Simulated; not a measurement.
Set up this calculation, as the native input.

```yaml
Task: relaxation of cell and atoms
Functional: PBE
Potentials_or_basis: PseudoDojo stringent (PBE files)
Cutoff: 1143 eV
Density_cutoff: 4572 eV
k_mesh: 6 × 6 × 9
Occupations: fermi-dirac, width 0.05 eV
Spin: no spin polarisation
```

Crystal: ZnF2.

```
CELL_PARAMETERS angstrom
4.70480 0.00000 0.00000
0.00000 4.70480 0.00000
0.00000 0.00000 3.13380
ATOMIC_POSITIONS crystal
Zn 0.50000 0.50000 0.50000
Zn 0.00000 0.00000 0.00000
F 0.80240 0.19760 0.50000
F 0.69760 0.69760 0.00000
F 0.19760 0.80240 0.50000
F 0.30240 0.30240 0.00000
```

One way to write it, as run:

input.yaml

```yaml
crystal:
  lattice:
    - [4.7048, 0.0, 0.0]
    - [0.0, 4.7048, 0.0]
    - [0.0, 0.0, 3.1338]
  atoms:
    - { symbol: Zn, position: [0.5, 0.5, 0.5] }
    - { symbol: Zn, position: [0.0, 0.0, 0.0] }
    - { symbol: F, position: [0.8024, 0.1976, 0.5] }
    - { symbol: F, position: [0.6976, 0.6976, 0.0] }
    - { symbol: F, position: [0.1976, 0.8024, 0.5] }
    - { symbol: F, position: [0.3024, 0.3024, 0.0] }
hamiltonian:
  xc: pbe
  pseudopotentials: { kind: nc, accuracy: stringent }
kpoints:
  mp_grid: { grid: [6, 6, 9] }
scf:
  occupations: { method: fermi_dirac, width: 0.05 }
output:
  forces: true
  stress: true
  eigenvalues: true
relax:
  f_tol: 0.01
  max_steps: 40
  cell: { stress_tol: 0.05 }
```

Potentials or basis: PseudoDojo stringent (PBE files).

Run with:

```bash
$ dft run input.yaml --threads 2 --pin off --max-ram 5632MiB --backend cpu --events-out ev --progress --plain --runs-dir out
```

Results of the run:

```
Relaxed volume                         : 12.13 Å³/atom
Relaxed cell                           : a = 4.791 Å, b = 4.791 Å, c = 3.170 Å, α = 90.00°, β = 90.00°, γ = 90.00°
Space group after relaxing (to 0.05 Å) : P4_2/mnm (No. 136)
Energy gained by relaxing              : 8.9 meV/atom
Ionic steps                            : 9
Pressure after relaxing                : 0.0 GPa
Band gap on the k mesh                 : 3.65 eV, indirect (least direct gap 3.66 eV)
```

Caveat: odd divisions of the mesh miss points on the zone boundary, where band edges often lie, so the gap on the mesh can be too wide; the plane-wave basis is chosen anew once the cell has moved, so the energies of steps on either side of that aren't comparable.

Wall time 110 s on 2 threads of Arm Neoverse V2 (shared host), peak memory 0.7 GiB.
